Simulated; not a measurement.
The system is WO3.

```
W O
1.0
     5.30310    0.00000    0.00000
     0.00000    5.30310    0.00000
     0.00000    0.00000    3.93480
W O
2 6
Direct
  0.00000 0.50000 0.06640
  0.50000 0.00000 0.93360
  0.00000 0.50000 0.50600
  0.50000 0.00000 0.49400
  0.25000 0.25000 0.00000
  0.75000 0.25000 0.00000
  0.75000 0.75000 0.00000
  0.25000 0.75000 0.00000
```

| Quantity | Value |
| --- | --- |
| Program | unnamed code |
| Task | relaxation of cell and atoms |
| Functional | PBEsol |
| Dispersion | D3(BJ) |
| Potentials or basis | built-in PAW |
| Cutoff | 420 eV (not typed: the program's choice for these potentials) |
| k mesh | 5 × 5 × 7 |
| Occupations | fermi-dirac, width 0.05 eV |
| Spin | no spin polarisation |

At the start: volume 13.83 Å³/atom.

Where does the relaxation end?

It ends after 14 steps and the volume is 14.05 Å³/atom (+1.6 %); space group P4/nmm (No. 129, to 0.05 Å).

Step by step:
| step | energy change (eV) | largest force (eV/Å) | volume (Å³) |
| --- | --- | --- | --- |
| 1 | 0.0000 | 0.7851 | 110.66 |
| 2 | -0.0203 | 0.3886 | 111.34 |
| 3 | -0.0661 | 2.3473 | 112.11 |
| 4 | -0.1459 | 0.6569 | 113.43 |
| 5 | -0.1566 | 0.5540 | 113.14 |
| 6 | -0.1613 | 0.6544 | 112.72 |
| 7 | -0.1693 | 0.0762 | 112.66 |
| 8 | -0.1704 | 0.0174 | 112.55 |
| 9 | -0.1710 | 0.0561 | 112.50 |
| 10 | -0.1715 | 0.0142 | 112.42 |
| 11 | -0.1715 | 0.0027 | 112.42 |
| 12 | -0.1812 | 0.0034 | 112.42 |
| 13 | -0.1812 | 0.0029 | 112.41 |
| 14 | -0.1812 | 0.0029 | 112.41 |

Final structure:
```
CELL_PARAMETERS angstrom
5.29378 0.00000 0.00000
0.00000 5.29378 0.00000
0.00000 0.00000 4.01136
ATOMIC_POSITIONS crystal
W 0.00000 0.50000 0.07404
W 0.50000 0.00000 0.92596
O 0.00000 0.50000 0.50722
O 0.50000 0.00000 0.49278
O 0.25000 0.25000 0.00000
O 0.75000 0.25000 0.00000
O 0.75000 0.75000 0.00000
O 0.25000 0.75000 0.00000
```

Caveat: the plane-wave basis is chosen anew once the cell has moved, so the energies of steps on either side of that aren't comparable; the pressure holds a Pulay correction of +0.7 GPa for the finite cutoff; the PAW data sets come from PBE, with cores solved anew for the run's functional, which leaves a small shift of forces and pressure.

A run of the PBEsol+D3(BJ) cell relaxation behind this (8 atoms in its input) took 32 s on 4 threads of Arm Neoverse V1, with a peak memory of 0.47 GiB. Command: `dft run input.yaml --threads 4 --pin off --max-ram 11264MiB --backend cpu --events-out ev --progress --plain --runs-dir out`. The host was shared with other jobs. The program was a development build.
